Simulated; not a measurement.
CaAs2F12: As-75 NMR of the central transition

Cell: a computed structure from the Materials Project (it need not be an observed phase), atoms as given.

```cif
data_CaAs2F12
_symmetry_space_group_name_H-M 'P-4m2'
_symmetry_Int_Tables_number 115
_cell_length_a 5.3380
_cell_length_b 5.3380
_cell_length_c 7.5320
_cell_angle_alpha 90.000
_cell_angle_beta 90.000
_cell_angle_gamma 90.000
loop_
_atom_site_label
_atom_site_type_symbol
_atom_site_symmetry_multiplicity
_atom_site_Wyckoff_symbol
_atom_site_fract_x
_atom_site_fract_y
_atom_site_fract_z
Ca Ca 1 a 0.0000 0.0000 0.0000
As As 2 g 0.0000 0.5000 0.2491
F4 F 8 l 0.2632 0.2249 0.7682
F8 F 2 g 0.0000 0.5000 0.4739
F10 F 2 g 0.0000 0.5000 0.0109
```

One atom of each set is listed.

Computed with an electronic-structure code: DFT, r2SCAN, plane waves and PAW, scalar-relativistic, 500 eV cutoff, Γ-centred 4×4×3 k-points, Fermi–Dirac smearing 0.02 eV.

As-75 has I = 3/2 and Q = 311.0 mb (Pyykkö 2018); at 16.4 T its Larmor frequency is ν₀ = 120.0 MHz. Only the quadrupole interaction is simulated: positions count from each site's isotropic chemical shift, and shift anisotropy, dipolar and J coupling are left out.

Simulated pattern of one As site (static powder, Gaussian broadening 10 kHz):

| offset (kHz) | height |
| --- | --- |
| -292.2 | 0 |
| -277.6 | 1 |
| -263.0 | 27 |
| -248.4 | 36 |
| -233.8 | 38 |
| -219.3 | 39 |
| -204.7 | 41 |
| -190.1 | 42 |
| -175.5 | 44 |
| -160.9 | 47 |
| -146.3 | 49 |
| -131.7 | 53 |
| -117.2 | 57 |
| -102.6 | 62 |
| -88.0 | 69 |
| -73.4 | 84 |
| -58.8 | 100 |
| -44.2 | 81 |
| -29.6 | 75 |
| -15.0 | 73 |
| -0.5 | 73 |
| 14.1 | 70 |
| 28.7 | 69 |
| 43.3 | 97 |
| 57.9 | 82 |
| 72.5 | 44 |
| 87.1 | 39 |
| 101.6 | 36 |
| 116.2 | 33 |
| 130.8 | 24 |
| 145.4 | 1 |
| 160.0 | 0 |

(1) Which |C_Q| and η does the pattern imply?

## Answers

(1) The pattern spans 402 kHz before broadening and its centre of gravity is at -55.8 kHz, which fixes P_Q; the places of the horns and steps fix η. That gives P_Q = 16.4 MHz, |C_Q| = 15.4 MHz and η = 0.62. The sign of C_Q can't be read from the pattern.

The largest force is 0.3 eV/Å, so the atoms aren't at the calculated equilibrium and relaxing them would move these values.

Timing: a run of the calculation behind this (15 atoms in its input) took 52 s of wall time on one thread of Arm Neoverse V1. Command: `dft run input.yaml --threads 1 --pin off --max-ram 2560MiB --backend cpu --events-out ev --progress --plain --runs-dir out`. The host was shared with other jobs. The program was a development build.
